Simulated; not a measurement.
AlP with Ge replacing P: Gradients around a point defect

Defect: Ge replacing P, cell charge -1, 54 atoms; a supercell of AlP (zinc blende type, F-43m) built from an entry of the Crystallography Open Database (COD) (the entry's cell lengths or inner coordinates differ somewhat from later room-temperature determinations), with all atoms left at the host's positions.

Space group F-43m (No. 216); a = 16.3530 Å.

| site | Wyckoff | site symmetry | x | y | z |
| --- | --- | --- | --- | --- | --- |
| Al1 | 16e | .3m | 0.4167 | 0.0833 | 0.4167 |
| Al3 | 24g | 2.mm | 0.7500 | 0.0833 | 0.7500 |
| Al5 | 48h | ..m | 0.7500 | 0.9167 | 0.5833 |
| Al14 | 4d | -43m | 0.7500 | 0.7500 | 0.7500 |
| Al18 | 16e | .3m | 0.0833 | 0.5833 | 0.9167 |
| Ge | 4a | -43m | 0.5000 | 0.0000 | 0.5000 |
| P29 | 48h | ..m | 0.6667 | 0.0000 | 0.6667 |
| P32 | 16e | .3m | 0.8333 | 0.8333 | 0.6667 |
| P36 | 16e | .3m | 0.1667 | 0.6667 | 0.8333 |
| P42 | 24f | 2.mm | 0.0000 | 0.6667 | 0.0000 |

One atom of each set is listed; the run and its k-mesh use a cell of 54 atoms with edges of 11.56, 11.56, 11.56 Å.

Level of theory: DFT, PBE, plane waves and PAW, scalar-relativistic, 420 eV cutoff, Γ-centred 2×2×2 k-points, Fermi–Dirac smearing 0.01 eV, cell charge -1.

C_Q = eQV_zz/h, which is 24.18 MHz for Q = 1 b and V_zz = 10²¹ V/m²; η = (V_xx − V_yy)/V_zz.

Moments used: Q(73Ge) = -196.0 mb; Q(27Al) = 146.6 mb. A dash for C_Q marks nuclei without such a moment.

Q: What gradients do the nuclei at and around the defect feel?

A: The run is not spin-polarised.

```tsv
site	atoms alike	distance (Å)	to the next image (Å)	V_zz (10²¹ V/m²)	η	C_Q (MHz)
Ge	1	0.00	11.56	0.00	–	0
Al1	4	2.36	9.73	-2.15	0.00	-7.62
P29	12	3.85	7.71	-1.07	0.21	–
Al5	12	4.52	8.06	0.14	0.97	0.490
P42	6	5.45	8.62	0.11	0.15	–
Al3	6	5.94	5.94	0.25	0.13	0.883
P36	4	6.68	6.68	0.27	0.00	–
P32	4	6.68	6.68	0.24	0.00	–
Al18	4	7.08	7.08	-0.027	0.00	-0.097
Al14	1	7.08	7.08	0.00	–	0
```

In the pure host every site is cubic and has no gradient, so all of these come from the defect and its images; values under about 0.05 can also be numerical noise.

The impurity has 4 Al at 2.36 Å.

The defect repeats with the cell of 54 atoms, so it feels its images. Al3, P36, P32, Al18 and Al14 lie about as near to a second image as to the first, so V_zz and η there (zeros too) aren't those beside a lone defect. A uniform background compensates the cell's charge. With a gap of 1.0 eV on this mesh, small gradients can still move by 0.1 × 10²¹ V/m² or more as the k-mesh gets denser. The neighbours have not yet relaxed around the defect (largest force 0.27 eV/Å), so a real crystal will differ. Where η is near 1 the sign of V_zz means little.

Cost: the run behind this (54 atoms in its input) took 69 s on one thread of Arm Neoverse V1, with a peak memory of 1.6 GiB. Command: `dft run input.yaml --threads 1 --pin off --max-ram 3072MiB --backend cpu --events-out ev --progress --plain --runs-dir out`. The machine was shared, and the program was a development build.
